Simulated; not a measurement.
# TiNi: single point with PBEsol

The system is TiNi.

```
Ni Ti
1.0
     2.98807    0.00000    0.00000
     0.00000    2.98807    0.00000
     0.00000    0.00000    2.98807
Ni Ti
1 1
Cartesian
  0.0000 0.0000 0.0000
  1.4940 1.4940 1.4940
```

The cell comes from a database or a generator and needn't be the stable form of this composition.

| Property | Result |
| --- | --- |
| Program | unnamed code |
| Task | single point |
| Functional | PBEsol |
| Potentials or basis | built-in PAW |
| Cutoff | 420 eV (not typed: the program's choice for these potentials) |
| k mesh | 8 × 8 × 8 |
| Occupations | fermi-dirac, width 0.05 eV |
| Spin | collinear spin, ferromagnetic start |
| Starting moments | [2.0, 2.0] μB |
| Fixed moment | 4 μB |

```yaml
Pressure: 17.7 GPa
Net_moment: 4.00 μB per cell
Absolute_moment: 4.00 μB per cell
Site_moments: Ni +1.39; Ti +1.63 μB
```

It took 1.3 s on 2 threads of Intel(R) Xeon(R) Platinum 8488C (Sapphire Rapids), on a shared host, peak memory 0.36 GiB.

Caveat: the total moment is fixed, so each spin has its own Fermi level; the PAW data sets come from PBE, with cores solved anew for the run's functional, which leaves a small shift of forces and pressure; the thresholds are loose for stress.
